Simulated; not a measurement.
Runs of the program on KCoF3. It takes space group Pm-3m (No. 221, cubic). The conventional cell has a = 4.071 Å, b = 4.071 Å, c = 4.071 Å, α = 90.00°, β = 90.00°, γ = 90.00°. Around Co (site symmetry m-3m) lie 6 F at 2.04 Å. K (site symmetry m-3m) is surrounded by 12 F at 2.88 Å. Around F (site symmetry 4/mmm) lie 2 Co at 2.04 Å.

```tsv
spin	fixed moment (μB)	pressure (GPa)	moment (μB)
collinear, ferromagnetic start	1.0	-2.4	1.00
collinear, ferromagnetic start	1.5	-1.8	1.50
collinear, ferromagnetic start	2.5	0.7	2.50
collinear, ferromagnetic start	4.0	7.6	4.00
collinear, ferromagnetic start	0.5	(a)	0.50
collinear, program default start	0.0	-3.4	0.00
collinear, ferromagnetic start	2.0	-0.6	2.00
collinear, ferromagnetic start	3.0	(b)	3.00
```

Alike in all rows: task single point; level PBE; potentials or basis built-in PAW; cell as given; k mesh 6 × 6 × 6; cutoff (eV) 420; smearing fermi-dirac 0.05 eV.

Q: Estimate the missing entries.

A: (a) -3.1; (b) 2.2.

Caveats: the total moment is fixed, so each spin has its own Fermi level; the thresholds are loose for stress; a cell with one magnetic atom can't hold antiferromagnetic order, which such compounds often take (some runs).

Run times: 8 timed runs behind this (PBE single point; inputs of 5 atoms) took 3.5 to 5.9 s of wall time each (median 4.9 s), on 2 threads of Intel Xeon Platinum 8259CL (Skylake/Cascade Lake). The hosts were shared, so the times are rough. The program was a development build.
